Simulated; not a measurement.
ZnF₂ (P4_2/mnm): PBEsol against LDA and r²SCAN

```
CELL_PARAMETERS angstrom
4.71720 0.00000 0.00000
0.00000 4.71720 0.00000
0.00000 0.00000 3.12862
ATOMIC_POSITIONS crystal
Zn 0.00000 0.00000 0.00000
Zn 0.50000 0.50000 0.50000
F 0.30384 0.30384 0.00000
F 0.19616 0.80384 0.50000
F 0.69616 0.69616 0.00000
F 0.80384 0.19616 0.50000
```

This cell (11.60 Å³ an atom) was relaxed by PAW under PBEsol, and each functional gets its own cell relaxed so. Quantity: Kohn-Sham band edges (generalised Kohn-Sham for r²SCAN; the gap between refined extrema, the direct gap on the fine mesh).

Runs: (1) PBEsol, all-electron LAPW, scalar-relativistic; k mesh 4×4×6, fixed occupations, basis error target 1 meV/atom. (2) LDA, all-electron LAPW, scalar-relativistic; k mesh 4×4×6, fixed occupations, basis error target 1 meV/atom. (3) r²SCAN, all-electron LAPW, scalar-relativistic; k mesh 4×4×6, fixed occupations, basis error target 1 meV/atom.

Under PBEsol: gap = 3.47 eV, least direct gap = 3.47 eV, electron conductivity mass = 0.427 mₑ, ε∞ without local fields (PAW) = 2.66.

Which way does LDA move the volume, and by how much?

a = 4.631, c = 3.088 Å, 11.04 Å³ an atom: 4.9 % smaller.

What does LDA give for these quantities?

```csv
quantity,PBEsol,LDA,change
gap,3.47 eV,3.47 eV,under 1 %
least direct gap,3.47 eV,3.47 eV,under 1 %
electron conductivity mass,0.427 mₑ,0.426 mₑ,under 1 %
ε∞ without local fields (PAW),2.66,2.70,+1 %
```

Which way does r²SCAN move the volume, and by how much?

a = 4.703, c = 3.127 Å, 11.53 Å³ an atom: 0.6 % smaller.

What does r²SCAN give for these quantities?

```
                     quantity    PBEsol    r²SCAN  change
                          gap   3.47 eV   4.32 eV   +24 %
             least direct gap   3.47 eV   4.32 eV   +24 %
   electron conductivity mass  0.427 mₑ  0.447 mₑ    +5 %
ε∞ without local fields (PAW)      2.66      2.42    -9 %
```

Caveats: semilocal gaps are low, and light masses and ε∞ follow the gap.

Run times: 9 timed runs behind this (inputs of 6 atoms) took 35 s to 3.9 min of wall time each (median 65 s), on 2 threads of Arm Neoverse V1 or Arm Neoverse V2. Among them: LDA band structure (2 runs), 46 s to 1.9 min each; PBEsol band structure (2 runs), 65 s to 3.9 min each; r2SCAN band structure (2 runs), 98 s to 3.6 min each. Launch command: `dft run input.yaml --threads 2 --pin off --max-ram 6144MiB --backend cpu --events-out ev --progress --plain --runs-dir out`. This isn't a like-for-like benchmark. The hosts were shared, and the program was a development build.
